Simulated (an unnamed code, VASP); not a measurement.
# Two plane-wave programs on NiH

INCAR

```
PREC = Accurate
ENCUT = 520
EDIFF = 1E-7
ISMEAR = -1
SIGMA = 0.05
LREAL = False
LASPH = True
NELM = 150
ALGO = Normal
ISIF = 2
LWAVE = False
LCHARG = False
ISPIN = 2
MAGMOM = 1 0
LORBIT = 11
LMAXMIX = 4
GGA = PE
NBANDS = 16
```

File KPOINTS:

```
regular mesh
0
Gamma
  12 12 12
```

Contents of POSCAR:

```
NiH
1.0
    0.0000000000      1.8628670631      1.8628670631
    1.8628670631      0.0000000000      1.8628670631
    1.8628670631      1.8628670631      0.0000000000
Ni H
1 1
Direct
    0.0000000000      0.0000000000      0.0000000000
    0.5000000000      0.5000000000      0.5000000000
```

File input.yaml:

```yaml
crystal:
  lattice:
    - [0.0, 1.8628670631, 1.8628670631]
    - [1.8628670631, 0.0, 1.8628670631]
    - [1.8628670631, 1.8628670631, 0.0]
  atoms:
    - { symbol: Ni, position: [0.0, 0.0, 0.0], spin: 1.0 }
    - { symbol: H, position: [0.5, 0.5, 0.5] }
hamiltonian:
  xc: pbe
  pseudopotentials: { kind: paw }
magnetization:
  spin_polarized: true
kpoints:
  mp_grid: { grid: [12, 12, 12] }
scf:
  occupations: { method: fermi_dirac, width: 0.05 }
output:
  forces: true
  stress: true
  eigenvalues: true
  write_density: true
  write_potential: true
  elf: true
  volumetric_format: npy
```

Change from the starting cell: volume scaled by 1.04.

Alike in both runs: task single point; functional PBE; k mesh 12 × 12 × 12; occupations fermi-dirac, width 0.05 eV; collinear spin, ferromagnetic start.

|  | VASP | unnamed code |
| --- | --- | --- |
| version | VASP 6.6.1 | unnamed code |
| potentials or method | VASP PAW PBE potentials, release 64 (Ni, H) | unnamed-code PAW |
| plane-wave cutoff (eV) | 520 | 420 |
| valence electrons in the cell | 11 | 19 |

```csv
,VASP,unnamed code,unnamed code less VASP
gap on the k mesh at the Fermi level (eV),none,none,-
pressure (GPa),-0.5,-0.5,+0.01
net moment per atom (μB),0.00,0.00,0.000
```

A gap of «none» marks a metal or a gap that the smearing closes. The two sets of potentials don't hold the same shells in valence.

Caveats: the starting moments weren't kept (unnamed code).

Run times:

|  | VASP | unnamed code |
| --- | --- | --- |
| wall time | not given | 3.1 s |
| run on | 1 core | 1 thread |
| processor | Intel Xeon Platinum 8488C (Sapphire Rapids) | Intel Xeon at 2.3 GHz |
| launch command | `mpirun -np 1 vasp_std > vasp.out` | `dft run input.yaml --threads 1 --pin off --max-ram 3584MiB --backend cpu --events-out ev --progress --plain --runs-dir out` |

Each time is that of a single run on a shared host, so it is rough. A time includes anything else that the run computed. The unnamed code was a development build.
